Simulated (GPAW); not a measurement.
A run of GPAW 26.7.0:

run.py

```python
from ase.dft.bandgap import bandgap
from ase.io import read, write
from ase.units import GPa
from gpaw import GPAW, PW

atoms = read('MnAu.xyz')
atoms.set_initial_magnetic_moments([0.0, 0.0, 5.5, 5.5])

calc = GPAW(mode=PW(600),
            xc='LDA',
            kpts={'size': (4, 8, 8), 'gamma': True},
            occupations={'name': 'fermi-dirac', 'width': 0.05},
            nbands=47,
            convergence={'density': 1e-05, 'energy': 1e-05},
            maxiter=150,
            txt='gpaw.txt')
atoms.calc = calc
energy = atoms.get_potential_energy()
forces = atoms.get_forces()
stress = atoms.get_stress()
calc.write('gs.gpw')
write('result.traj', atoms)
print(f'Energy: {energy:.6f} eV')
print('Forces (eV/A):')
print(forces.round(4))
print('Stress (GPa):', (stress / GPa).round(3))
print('Moments:', calc.get_magnetic_moments().round(3))
print('Fermi level:', round(calc.get_fermi_level(), 4), 'eV')
print(f'Gap: {bandgap(calc)[0]:.4f} eV, direct: {bandgap(calc, direct=True)[0]:.4f} eV')
```

Contents of MnAu.xyz:

```xyz
4
Lattice="6.4155161400 0.0000000000 0.0000000000 0.0000000000 3.2077580700 0.0000000000 0.0000000000 0.0000000000 3.2077580700" Properties=species:S:1:pos:R:3 pbc="T T T"
Au     0.0000000000      0.0000000000      0.0000000000
Au     3.2077580700      0.0000000000      0.0000000000
Mn     1.6038790350      1.6038790350      1.6038790350
Mn     4.8116371050      1.6038790350      1.6038790350
```

Potentials or basis: the program's PAW data sets (release 1.2.1) made for this functional, pw.

Command:

```bash
$ OMP_NUM_THREADS=1 python run.py
```

Hardware: 1 thread of Arm Neoverse V2, with other jobs on the host.

Q: Estimate the wall time of this run.

A: It took 2.8 min on 1 thread of Arm Neoverse V2, on a shared host, peak memory 0.33 GiB. Counts: scf iterations 13, plane waves 2249, bands 47, k points 45.
